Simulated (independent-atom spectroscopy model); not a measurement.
**Neutron scattering length density of YFe₂Si₂**

Material: YFe₂Si₂, density 5.791 g/cm³ (from a DFT-relaxed cell). Calculated from tabulated bound coherent scattering lengths (real part) and cross sections, with absorption scaled as 1/v; nuclear scattering only.

Wavelength 4 Å.

| Property | Result |
| --- | --- |
| Scattering length density | 4.75 × 10⁻⁶ Å⁻² |
| Critical q | 0.0154 Å⁻¹ |
| Absorption coefficient | 0.204 cm⁻¹ |
| Incoherent coefficient | 0.0130 cm⁻¹ |
| N × coherent cross section (no crystal structure) | 0.466 cm⁻¹ |
| 1/e length, absorption and incoherent | 46.1 mm |
| X-ray scattering length density at Cu Kα (rₑNΣf₁, Henke) | 44.8 × 10⁻⁶ Å⁻² |
